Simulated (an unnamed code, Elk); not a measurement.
**Core levels of SrCd**

```
Sr Cd
1.0
     4.00300    0.00000    0.00000
     0.00000    4.00300    0.00000
     0.00000    0.00000    4.00300
Sr Cd
1 1
Cartesian
  2.0015 2.0015 2.0015
  0.0000 0.0000 0.0000
```

Atoms are numbered in the order listed.

The cell is COD entry 2310286, as deposited and not checked against the literature; nothing was relaxed.

Computed with DFT, PBE, all-electron APW+lo, Dirac cores, scalar-relativistic bands in Elk 11.2.3 with local patches.

The runs use a Γ-centred 7×7×7 k mesh, Fermi–Dirac smearing of 0.0544 eV, R·Kmax = 8 on the mean sphere radius, lmax = 10, no spin polarisation; local orbitals for empty d or f shells were added to the species files; the unnamed code's LAPW agrees with Elk's plain run of this crystal in finding no gap (where the two part, Elk's levels and gaps are left out).

Levels are Kohn–Sham eigenvalues in eV below the Fermi level. Cores are solved by the Dirac equation on point nuclei, without Breit or QED terms; the bands are scalar-relativistic. These are initial-state values: measured binding energies are usually larger (except deep s levels of the heaviest atoms), while splittings and shifts carry over better.

Sr1 (sphere radius 2.60 bohr, 35.97 e inside): 1s 15925.9, 2s 2151.5, 2p1/2 1957.51, 2p3/2 1889.10, 3s 328.34, 3p1/2 257.88, 3p3/2 247.39, 3d3/2 123.76, 3d5/2 121.93
Cd2 (sphere radius 2.60 bohr, 46.64 e inside): 1s 26506.9, 2s 3931.7, 2p1/2 3659.9, 2p3/2 3467.4, 3s 730.31, 3p1/2 621.42, 3p3/2 587.04, 3d3/2 394.40, 3d5/2 387.41, 4s 102.65

**Question.** What are the spin–orbit splittings of the core shells of Cd2?

**Answer.** 2p 192.5 eV, 3p 34.4 eV, 3d 7.0 eV.

Wall-clock times with 2 atoms in the input: unnamed code, 27 s on one thread (processor not recorded). Some hosts were shared, so the times are rough. The unnamed code was a development build.
